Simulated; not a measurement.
Ti3Si:

```
Ti Si
1.0
     0.00000    3.14436    3.14436
     3.14436    0.00000    3.14436
     3.14436    3.14436    0.00000
Ti Si
3 1
Direct
  0.00000 0.00000 0.00000
  0.25000 0.25000 0.25000
  0.75000 0.75000 0.75000
  0.50000 0.50000 0.50000
```

The cell comes from a database or a generator and needn't be the stable form of this composition.

Base run:

* Program: an electronic-structure code
* Functional: LDA
* Potentials or basis: all-electron LAPW, scalar-relativistic
* Cutoff: 230 eV
* Density cutoff: 918 eV
* Basis error allowed: 0.002 eV/atom
* k mesh: 7 × 7 × 7
* Occupations: fermi-dirac, width 0.05 eV
* Spin: no spin polarisation

Its results: pressure -9.1 GPa.

After a change of settings the same cell gave: pressure -2.0 GPa. Which change was it?
A. functional from LDA to PBEsol
B. functional from LDA to r2SCAN
C. functional from LDA to PBEsol; potentials or basis from all-electron LAPW, scalar-relativistic to all-electron PAW datasets made for the crystal
D. functional from LDA to PBEsol; basis error allowed from 0.002 eV/atom to 0.001 eV/atom

B.

Not every run made on this cell is shown here.

Cost: 7 timed runs behind this (inputs of 4 atoms) needed 8.8 to 13 s of wall time each (median 9.6 s), on 2 threads of Arm Neoverse V2 or Intel Xeon Platinum 8375C (Ice Lake). The hosts were shared with other jobs. The program was a development build.
